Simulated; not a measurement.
Sn: the effect of functional

Sn:

```
Sn
1.0
    -1.88194    1.88194    1.88194
     1.88194   -1.88194    1.88194
     1.88194    1.88194   -1.88194
Sn
1
Cartesian
  0.0000 0.0000 0.0000
```

This isn't the form of Sn at room conditions, which is tetragonal (white tin).

The cell isn't the ideal one: volume scaled by 0.98.

Alike in all runs:

```yaml
Program: an electronic-structure code
Task: single point
Potentials_or_basis: all-electron LAPW, scalar-relativistic
Cutoff: 174 eV (chosen from the basis error)
Basis_error_allowed: 0.001 eV/atom
k_mesh: 10 × 10 × 10
Occupations: fermi-dirac, width 0.05 eV
Spin: no spin polarisation
```

Question: One run gave: pressure -2.6 GPa. Which functional did it use?
A. LDA
B. PBEsol
C. r2SCAN

Answer: A.

```csv
functional,pressure (GPa)
LDA,-2.6
PBEsol,-1.3
r2SCAN,0.2
```

Time and hardware: 3 timed runs behind this took 2.2 to 3.3 s of wall time each, on one thread of AMD EPYC 7R13 (Zen 3) or Intel Xeon Platinum 8559C (Emerald Rapids). The hosts were shared, so the times are rough. The program was a development build.
